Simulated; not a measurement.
## Cu₂O: moving O off its site

Cu₂O, Pn-3m, a = 4.222 Å. The program: PBEsol, PAW, 420 eV, Γ-centred 8×8×8 mesh on 6 atoms, Gaussian smearing 0.05 eV; no spin polarisation.

```yaml
crystal:
  lattice:
    - [4.22235, 0.00000, 0.00000]
    - [0.00000, 4.22235, 0.00000]
    - [0.00000, 0.00000, 4.22235]
  atoms:
    - { symbol: Cu, position: [0.25000, 0.25000, 0.25000] }
    - { symbol: Cu, position: [0.25000, 0.75000, 0.75000] }
    - { symbol: Cu, position: [0.75000, 0.75000, 0.25000] }
    - { symbol: Cu, position: [0.75000, 0.25000, 0.75000] }
    - { symbol: O, position: [0.00000, 0.00000, 0.00000] }
    - { symbol: O, position: [0.50000, 0.50000, 0.50000] }
```

Atom 5 (O) moves by x along the unit vector (0.577, 0.577, 0.577), with its periodic images; all else is held. y is the free energy of the cell over the start, F the force along the path summed over the moved atoms.

| x (Å) | y (meV) | F (eV/Å) |
| --- | --- | --- |
| -0.100 | 77.0 | 1.42 |
| -0.080 | 50.9 | 1.19 |
| -0.060 | 29.5 | 0.94 |
| -0.040 | 13.5 | 0.66 |
| -0.020 | 3.5 | 0.34 |
| 0.000 | 0.0 | 0.00 |
| 0.040 | 15.3 | -0.79 |
| 0.060 | ? | ? |
| 0.080 | 65.5 | -1.74 |
| 0.100 | 105.7 | -2.29 |

Q: Fit y = c2 x² + c3 x³ + c4 x⁴ to the energies of the other rows, give the force constant, and predict energy and force of the missing row.

A: Least squares on the rows shown. y = 9008 x² + 14330 x³ + 12810 x⁴. The force constant is 2 c2 = 18.0 eV/Å² (for all images moving together, not for a lone atom). The force −dy/dx at the missing row is -1.25 eV/Å (computed -1.25). At x = 0.060 the fit asked for gives 35.7 meV. The run gave 35.6 meV, so the fit is 0.1 meV too high, a small miss on the scale of the series.

Cost: 10 runs of about 3.2 core-minutes in all, on Oxide Virtual Turin-like Processor (Zen 5) (shared hosts).